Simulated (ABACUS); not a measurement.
SnS2 (Berndtite-2T): equation of state with PBE

Crystal: SnS2 (Berndtite-2T).

```
CELL_PARAMETERS angstrom
3.63900 0.00000 0.00000
-1.81950 3.15147 0.00000
0.00000 0.00000 5.86800
ATOMIC_POSITIONS crystal
Sn 0.00000 0.00000 0.00000
S 0.66667 0.33333 0.75000
S 0.33333 0.66667 0.25000
```

```yaml
Program: ABACUS 3.10.1
Task: equation of state
Functional: PBE
Potentials_or_basis: PseudoDojo NC SR 0.4.1 PBE standard
Cutoff: 1361 eV
Density_cutoff: 5442 eV
Basis: DZP LCAO (the cutoffs set its grid)
k_mesh: 8 × 8 × 5
Occupations: fermi-dirac, width 0.05 eV
Spin: no spin polarisation
```

| Quantity | Value |
| --- | --- |
| Equilibrium volume | 24.27 Å³/atom (rough: see the caveat) |
| Bulk modulus at fixed shape and positions | 69 GPa (rough) |

Energy against volume, from the lowest point:
| volume (Å³/atom) | energy (meV/atom) |
| --- | --- |
| 21.086 | 114.00 |
| 21.535 | 80.20 |
| 21.983 | 53.16 |
| 22.432 | 32.23 |
| 22.880 | 16.72 |
| 23.329 | 6.15 |
| 23.778 | 0.00 |

All runs of the series together: 39 s on 4 threads of AMD EPYC 7B13 (Zen 3) (shared host).

Caveat: the atomic orbitals were generated for these runs and aren't a published set; the minimum lies near or beyond the end of the volumes run; the cell was scaled at fixed shape and fractional positions, which overstates the stiffness of a crystal with free parameters, most of all of layers and chains; this functional lacks dispersion, which binds the layers, so the pressure and a relaxed spacing across them are unreliable; the basis of atomic orbitals isn't converged, which shifts pressures, moduli and gaps.
